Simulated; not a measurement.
ZrPbO$_{3}$: moving Pb off its site

ZrPbO$_{3}$, Pm-3m, a = 4.160 Å. The structure is a Materials Project entry; whether it is the stable form wasn't checked. The program: r2SCAN, PAW, 500 eV, Γ-centred 6×6×6 mesh on 5 atoms, Gaussian smearing 0.05 eV; no spin polarisation.

```yaml
crystal:
  lattice:
    - [4.15955, 0.00000, 0.00000]
    - [0.00000, 4.15955, 0.00000]
    - [0.00000, 0.00000, 4.15955]
  atoms:
    - { symbol: Zr, position: [0.00000, 0.00000, 0.00000] }
    - { symbol: Pb, position: [0.50000, 0.50000, 0.50000] }
    - { symbol: O, position: [0.50000, 0.00000, 0.00000] }
    - { symbol: O, position: [0.00000, 0.00000, 0.50000] }
    - { symbol: O, position: [0.00000, 0.50000, 0.00000] }
```

Atom 2 (Pb) moves by x along the unit vector (0.577, 0.577, 0.577), with its periodic images; all else is held. y is the free energy of the cell over the start, F the force along the path summed over the moved atoms. Symmetry makes y even in x.

```
 x (Å) y (meV) F (eV/Å)
-0.450    -1.55      0.34
-0.270   -18.40     -0.06
-0.090    -3.05     -0.06
 0.000     0.00      0.00
 0.135    -6.50      0.09
 0.180   -10.68      0.10
 0.225   -14.92      0.09
 0.315   -20.10      0.01
 0.360   -18.81     -0.07
 0.405        ?         ?
```

Q: Fit y = c2 x² + c4 x⁴ to the energies of the other rows, give the force constant, and predict energy and force of the missing row.

A: Least squares on the rows shown. y = −390.10 x² + 1888.8 x⁴. The force constant is 2 c2 = -0.780 eV/Å², negative: the site is a maximum along this line (for all images moving together, not for a lone atom). The force −dy/dx at the missing row is -0.19 eV/Å (computed -0.19). At x = 0.405 the fit asked for gives -13.17 meV. The run gave -13.15 meV, so the fit is 0.02 meV too low, within twice the rms miss on the fitted rows (0.02 meV).

Spin–orbit coupling is left out, which can shift energies with elements as heavy as these.

Symmetry holds off the tilts and polar distortions that many cubic perovskites undergo.

Cost: 10 runs of about 0.62 core-minutes in all, on AMD EPYC 9R45 (Zen 5) (shared hosts).